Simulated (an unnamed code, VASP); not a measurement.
SnSe: VASP beside the unnamed code

Contents of INCAR:

```
SYSTEM = SnSe
PREC = Accurate
ENCUT = 520
EDIFF = 1E-7
ISMEAR = 0
SIGMA = 0.02
LREAL = .FALSE.
LASPH = .TRUE.
NELM = 100
ALGO = Normal
ISIF = 2
LWAVE = .FALSE.
LCHARG = .FALSE.
GGA = PE
NBANDS = 28
```

File KPOINTS:

```
Automatic mesh
0
G
  6 6 4
  0 0 0
```

POSCAR

```
SnSe
1.0
    4.3867182658      0.0000000000      0.0000000000
    0.0000000000      4.3867182658      0.0000000000
    0.0000000000      0.0000000000     11.5804526697
Sn Se
2 2
Direct
    0.5000000000      0.0000000000      0.3598931310
    0.0000000000      0.5000000000      0.6401068690
    0.5000000000      0.0000000000      0.6308838368
    0.0000000000      0.5000000000      0.3691161632
```

Input for the unnamed code:

```yaml
crystal:
  lattice:
    - [4.3867182658, 0.0, 0.0]
    - [0.0, 4.3867182658, 0.0]
    - [0.0, 0.0, 11.5804526697]
  atoms:
    - { symbol: Sn, position: [0.5, 0.0, 0.359893131] }
    - { symbol: Sn, position: [0.0, 0.5, 0.640106869] }
    - { symbol: Se, position: [0.5, 0.0, 0.6308838368] }
    - { symbol: Se, position: [0.0, 0.5, 0.3691161632] }
basis:
  ecutwfc: 420
kpoints:
  mp_grid: { grid: [6, 6, 4] }
hamiltonian:
  xc: pbe
scf:
  occupations: { method: gaussian, width: 0.02 }
output:
  forces: true
  stress: true
  eigenvalues: true
  populations: true
```

Alike in both runs: task single point; functional PBE; k mesh 6 × 6 × 4; occupations gaussian, width 0.02 eV; no spin polarisation.

```csv
,VASP,unnamed code
version,VASP 6.6.1,unnamed code
potentials or method,"VASP PAW PBE potentials, release 64 (Sn_d, Se)","scalar-relativistic, plane waves, PAW"
plane-wave cutoff (eV),520,420
valence electrons in the cell,40,60
```

|  | VASP | unnamed code | unnamed code less VASP |
| --- | --- | --- | --- |
| gap on the k mesh at the Fermi level (eV) | 1.12 | 1.12 | +0.003 |
| least direct gap on the mesh (eV) | 1.12 | 1.13 | +0.003 |
| rms of the force components (eV/Å) | 0.485 | 0.487 | +0.0017 |

Atom by atom the forces differ by 0.002 eV/Å (rms over components). The functional is the same, so the differences come from potentials, cutoffs and numerics. The two sets of potentials don't hold the same shells in valence.

Caveats: spin-orbit coupling is left out, which moves the levels of the heavy elements.

Cost of the runs:

- unnamed code: 13 s of wall time on 1 thread (processor not recorded), started by `dft run input.yaml --threads 1 --pin off --max-ram 1331MiB --backend cpu --events-out ev --progress --plain --runs-dir out`.

Each time is that of a single run on a shared host, so it is rough. A run may also have computed things that aren't shown. The unnamed code was a development build.
